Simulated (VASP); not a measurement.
# NaCrO2 (R-3m) in VASP: notebook

The runs below take NaCrO2 through single point, with PBE.

Program: VASP 6.6.1. These are calculated values, not measurements. Logs are shortened: lines on timing, memory, paths and dates and some standing lists are left out, and cuts for length are marked.

**1. The crystal as given**

It takes space group R-3m (No. 166, trigonal). Conventional cell: a = 2.991 Å, b = 2.991 Å, c = 15.762 Å, α = 90.00°, β = 90.00°, γ = 120.00°. Cr (site symmetry -3m) is surrounded by 6 O at 2.02 Å. Around Na (site symmetry -3m) lie 6 O at 2.34 Å. O (site symmetry 3m) is surrounded by 3 Cr at 2.02 Å.

The cell is a database's computed one.

**2. Single point, PBE, collinear spin, ferromagnetic start**

Contents of INCAR:

```
PREC = Accurate
ENCUT = 520
EDIFF = 1E-6
ISMEAR = 0
SIGMA = 0.03
LREAL = False
LASPH = True
NELM = 120
ALGO = Normal
ISIF = 2
LWAVE = False
LCHARG = False
ISPIN = 2
MAGMOM = 3 0 0 0
LORBIT = 11
LMAXMIX = 4
GGA = PE
```

Contents of KPOINTS:

```
regular mesh
0
Gamma
  10 10 10
```

Contents of POSCAR:

```
NaCrO2
1.0
    1.4954021916      0.8633708579      5.2541103959
   -1.4954021916      0.8633708579      5.2541103959
    0.0000000000     -1.7267417157      5.2541103959
Cr Na O
1 1 2
Direct
    0.0000000000      0.0000000000      0.0000000000
    0.5000000000      0.5000000000      0.5000000000
    0.7328037200      0.7328037200      0.7328037200
    0.2671962800      0.2671962800      0.2671962800
```

Potentials or basis: VASP PAW PBE potentials, release 64 (Cr_pv, Na_pv, O).

The run is started by

```
$ cat potpaw_PBE.64/Cr_pv/POTCAR potpaw_PBE.64/Na_pv/POTCAR potpaw_PBE.64/O/POTCAR > POTCAR
$ mpirun -np 1 vasp_std > vasp.out
```

OUTCAR:

```text
PREC = Accurate
   ENCUT = 520
   EDIFF = 1E-6
   ISMEAR = 0
   LREAL = False
   LASPH = True
   NELM = 120
   ISIF = 2
   ISPIN = 2
   LORBIT = 11
   GGA = PE

 ion  position               nearest neighbor table
   1  0.000  0.000  0.000-   3 2.02   4 2.02   3 2.02   3 2.02   4 2.02   4 2.02
   2  0.500  0.500  0.500-   4 2.34   3 2.34   4 2.34   4 2.34   3 2.34   3 2.34
   3  0.733  0.733  0.733-   1 2.02   1 2.02   1 2.02   2 2.34   2 2.34   2 2.34
   4  0.267  0.267  0.267-   1 2.02   1 2.02   1 2.02   2 2.34   2 2.34   2 2.34

  LATTYP: Found a trigonal (rhomboedric) cell.
 ALAT       =     5.5305798073
 COS(alpha) =     0.8537807022

  Lattice vectors:

 A1 = (   1.4954021916,   0.8633708579,   5.2541103959)
 A2 = (  -1.4954021916,   0.8633708579,   5.2541103959)
 A3 = (   0.0000000000,  -1.7267417157,   5.2541103959)

Analysis of symmetry for initial positions (statically):
=====================================================================
 Subroutine PRICEL returns:
 Original cell was already a primitive cell.

 Routine SETGRP: Setting up the symmetry group for a
 trigonal (rhombohedral) supercell.

 Subroutine GETGRP returns: Found 12 space group operations
 (whereof 12 operations were pure point group operations)
 out of a pool of 12 trial point group operations.

The static configuration has the point symmetry D_3d.

Analysis of symmetry for dynamics (positions and initial velocities):
=====================================================================
 Subroutine PRICEL returns:
 Original cell was already a primitive cell.

 Routine SETGRP: Setting up the symmetry group for a
 trigonal (rhombohedral) supercell.

 Subroutine GETGRP returns: Found 12 space group operations
 (whereof 12 operations were pure point group operations)
 out of a pool of 12 trial point group operations.

The dynamic configuration has the point symmetry D_3d.

Analysis of structural, dynamic, and magnetic symmetry:
=====================================================================
 Subroutine PRICEL returns:
 Original cell was already a primitive cell.

 Routine SETGRP: Setting up the symmetry group for a
 trigonal (rhombohedral) supercell.

 Subroutine GETGRP returns: Found 12 space group operations
 (whereof 12 operations were pure point group operations)
 out of a pool of 12 trial point group operations.

The overall configuration has the point symmetry D_3d.

 Subroutine INISYM returns: Found 12 space group operations
 (whereof 12 operations are pure point group operations),
 and found     1 'primitive' translations

----------------------------------------------------------------------------------------

                                     Primitive cell

  volume of cell :      40.7011

  direct lattice vectors                    reciprocal lattice vectors
     1.495402192  0.863370858  5.254110396     0.334358210  0.193041803  0.063442392
    -1.495402192  0.863370858  5.254110396    -0.334358210  0.193041803  0.063442392
     0.000000000 -1.726741716  5.254110396     0.000000000 -0.386083605  0.063442392

  length of vectors
     5.530579807  5.530579807  5.530579807     0.391261405  0.391261405  0.391261405

  position of ions in fractional coordinates (direct lattice)
     0.000000000  0.000000000  0.000000000
     0.500000000  0.500000000  0.500000000
     0.732803720  0.732803720  0.732803720
     0.267196280  0.267196280  0.267196280

  ion indices of the primitive-cell ions
   primitive index   ion index
                 1           1
                 2           2
                 3           3
                 4           4

----------------------------------------------------------------------------------------

 KPOINTS: regular mesh

Automatic generation of k-mesh.
 Grid dimensions read from file:
 generate k-points for:   10   10   10

 Generating k-lattice:

  Cartesian coordinates                     Fractional coordinates (reciprocal lattice)
     0.033435821  0.019304180  0.006344239     0.100000000  0.000000000 -0.000000000
    -0.033435821  0.019304180  0.006344239     0.000000000  0.100000000 -0.000000000
     0.000000000 -0.038608361  0.006344239    -0.000000000 -0.000000000  0.100000000

  Length of vectors
     0.039126141  0.039126141  0.039126141

  Shift w.r.t. Gamma in fractional coordinates (k-lattice)
     0.000000000  0.000000000  0.000000000

 Subroutine IBZKPT returns following result:
 ===========================================

 Found    116 irreducible k-points:

 Following reciprocal coordinates:
            Coordinates               Weight
  0.000000  0.000000  0.000000      1.000000
  0.100000  0.000000  0.000000      6.000000
  0.200000  0.000000  0.000000      6.000000
  0.300000  0.000000 -0.000000      6.000000
  0.400000  0.000000 -0.000000      6.000000
  0.500000 -0.000000 -0.000000      3.000000
[... 16 lines left out ...]
  0.300000  0.300000 -0.000000      6.000000
  0.400000  0.300000  0.000000     12.000000
 [... further k-points ...]
   k-points           NKPTS =    116   k-points in BZ     NKDIM =    116   number of bands    NBANDS=     21
   number of dos      NEDOS =    301   number of ions     NIONS =      4
   total plane-waves  NPLWV =  74088
   dimension x,y,z NGX =    42 NGY =   42 NGZ =   42
   dimension x,y,z NGXF=    84 NGYF=   84 NGZF=   84
   ions per type =               1   1   2
   NGX,Y,Z   is equivalent  to a cutoff of  12.62, 12.62, 12.62 a.u.
   NGXF,Y,Z  is equivalent  to a cutoff of  25.25, 25.25, 25.25 a.u.
 SYSTEM =  unknown system
   PREC   = accura    normal or accurate (medium, high low for compatibility)
   ISTART =      0    job   : 0-new  1-cont  2-samecut
   ICHARG =      2    charge: 1-file 2-atom 10-const
   ISPIN  =      2    spin polarized calculation?
   LNONCOLLINEAR =      F non collinear calculations
   LSORBIT =      F    spin-orbit coupling
   LASPH  =      T    aspherical Exc in radial PAW
   ENCUT  =  520.0 eV  38.22 Ry    6.18 a.u.  10.28 10.28 10.28*2*pi/ulx,y,z
   NELM   =    120;   NELMIN=  2; NELMDL= -5     # of ELM steps
   EDIFF  = 0.1E-05   stopping-criterion for ELM
   LREAL  =      F    real-space projection
   EDIFFG = 0.1E-04   stopping-criterion for IOM
   NSW    =      0    number of steps for IOM
   IBRION =     -1    ionic relax: 0-MD 1-quasi-New 2-CG
   NFREE  =      0    steps in history (QN), initial steepest desc. (CG)
   ISIF   =      2    stress and relaxation
   ISYM   =      2    0-nonsym 1-usesym 2-fastsym
   POTIM  = 0.5000    time-step for ionic-motion
   TEBEG  =    0.0;   TEEND  =   0.0 temperature during run
   PSTRESS=    0.0 pullay stress
   NELECT =      31.0000    total number of electrons
   NUPDOWN=      -1.0000    fix difference up-down
   EMIN   =  10.00;   EMAX   =-10.00  energy-range for DOS
   EFERMI =   0.00;   METHOD = LEGACY
   ISMEAR =     0;   SIGMA  =   0.03  broadening in eV -4-tet -1-fermi 0-gaus
   EFERMI_NEDOS =   21; number of points for ismear=-14 and -15
   IALGO  =     38    algorithm
   IMIX   =      4    mixing-type and parameters
     AMIX     =   0.40;   BMIX     =  1.00
     AMIX_MAG =   1.60;   BMIX_MAG =  1.00
  volume/ion in A,a.u.               =      10.18        68.67
  Fermi-wavevector in a.u.,A,eV,Ry     =   1.495065  2.825263 30.412011  2.235220
  Thomas-Fermi vector in A             =   2.607258
   LORBIT       =     11    0 simple, 1 ext, 2 COOP (PROOUT), +10 PAW based schemes
   GGA     = PE    functional components
   LHFCALC =     F    Hartree Fock is set to
   AEXX    =    0.0000 exact exchange contribution
   IVDW    =     0    specifies the selected vdW correction
   LEPSILON=     F    determine dielectric tensor
   LRPA    =     F    only Hartree local field effects (RPA)
 spin polarized calculation
 Gauss-broadening in eV      SIGMA  =   0.03
  energy-cutoff  :      520.00
  volume of cell :       40.70
 maximum number of plane-waves:      1121
 NGX is ok and might be reduce to    42
   NGX = 21   NGY = 21   NGZ = 21

 number of electron      30.9999998 magnetization       2.9999537

 Free energy of the ion-electron system (eV)
  ---------------------------------------------------
  ext. energy  EPLUGINS =         0.00000000
  ---------------------------------------------------
  free energy    TOTEN  =       -28.36965048 eV

  energy without entropy =      -28.36965048  energy(sigma->0) =      -28.36965048

 E-fermi :   5.9574     XC(G=0): -11.2919

 val. band max:        5.8094218940   @ k =   0.5000   0.3000   0.3000
 cond. band min:       7.1364372609   @ k =   0.5000   0.5000  -0.0000
 fundamental gap:      1.3270153669
 Fermi energy:         5.9574251002

 spin component 1

 k-point     1 :       0.0000    0.0000    0.0000
  band No.  band energies     occupation
      1     -38.4856      1.00000
      2     -38.4031      1.00000
      3     -38.4031      1.00000
      4     -17.5447      1.00000
      5     -17.3948      1.00000
      6     -17.3948      1.00000
[... 550 lines left out ...]
      5     -17.4579      1.00000
      6     -17.4461      1.00000
[... 13 lines left out ...]
     20      11.3293      0.00000
     21      12.1854      0.00000

 [... further k-points ...]

 spin component 2

 k-point     1 :       0.0000    0.0000    0.0000
  band No.  band energies     occupation
      1     -35.5208      1.00000
      2     -35.5110      1.00000
      3     -35.5110      1.00000
      4     -17.5469      1.00000
      5     -17.3951      1.00000
      6     -17.3951      1.00000
[... 550 lines left out ...]
      5     -17.4602      1.00000
      6     -17.4477      1.00000
[... 13 lines left out ...]
     20      12.4589      0.00000
     21      15.6695      0.00000

 [... further k-points ...]
[... 5 lines left out ...]
  --------------------------------------------------------------------------------------
  -------------------------------------------------------------------------------------
  Total        1.2518932      1.2518932      1.0898187      0.0000000      0.0000000      0.0000000
  in kB       49.2801502     49.2801502     42.9001691      0.0000000      0.0000000      0.0000000
  external PRESSURE =      47.1534898 kB  Pullay stress =       0.0000000 kB

 VOLUME and BASIS-vectors are now :
 -----------------------------------------------------------------------------
  energy-cutoff  :      520.00
  volume of cell :       40.70
      direct lattice vectors                 reciprocal lattice vectors
     1.495402192  0.863370858  5.254110396     0.334358210  0.193041803  0.063442392
    -1.495402192  0.863370858  5.254110396    -0.334358210  0.193041803  0.063442392
     0.000000000 -1.726741716  5.254110396     0.000000000 -0.386083605  0.063442392

 POSITION                                       TOTAL-FORCE (eV/Angst)
 -----------------------------------------------------------------------------------
      0.00000      0.00000      0.00000         0.000000     -0.000000     -0.000000
      0.00000      0.00000      7.88117        -0.000000     -0.000000     -0.000000
      0.00000      0.00000     11.55069         0.000000     -0.000000     -0.002428
      0.00000      0.00000      4.21164         0.000000      0.000000      0.002428
 -----------------------------------------------------------------------------------
    total drift:                                0.000000      0.000000      0.000000

  FREE ENERGIE OF THE ION-ELECTRON SYSTEM (eV)
  ---------------------------------------------------
  free  energy   TOTEN  =       -28.3696504828 eV

  energy  without entropy=      -28.3696504828  energy(sigma->0) =      -28.36965048

 total charge

# of ion       s       p       d       tot
------------------------------------------
    1        0.293   6.336   4.078  10.707
    2        0.067   6.010   0.000   6.077
    3        1.553   3.489   0.000   5.042
    4        1.553   3.489   0.000   5.042
--------------------------------------------------
tot          3.467  19.324   4.078  26.869

 magnetization (x)

# of ion       s       p       d       tot
------------------------------------------
    1        0.031   0.028   2.775   2.834
    2        0.001  -0.001   0.000  -0.001
    3       -0.001   0.014   0.000   0.013
    4       -0.001   0.014   0.000   0.013
--------------------------------------------------
tot          0.030   0.055   2.775   2.860
```

Run time: 7 min. Hardware: 1 thread of Intel Xeon Platinum 8488C (Sapphire Rapids), shared host; peak memory 0.42 GiB.

What came out:

| Item | Value |
| --- | --- |
| Free energy | -28.3697 eV |
| Pressure | 4.7 GPa |
| Band gap on the k mesh | 1.33 eV, indirect (least direct gap 1.56 eV) |
| Net moment | 3.00 μB per cell |
| Site moments | Cr +2.83; Na -0.00; O +0.01 μB |
| Valence electrons inside the program's atomic spheres | Cr 10.71; Na 6.08; O 5.04 |

Forces on the atoms (eV/Å):
```
Cr   0.000  0.000  0.000
Na   0.000  0.000  0.000
O    0.000  0.000 -0.002
O    0.000  0.000  0.002
```

Stress tensor (GPa, compression positive):
```
4.93 0.00 0.00
0.00 4.93 0.00
0.00 0.00 4.29
```

Caveat: a cell with one magnetic atom can't hold antiferromagnetic order, which such compounds often take. A k mesh can miss the band edges.

[end of part 1 of 2]
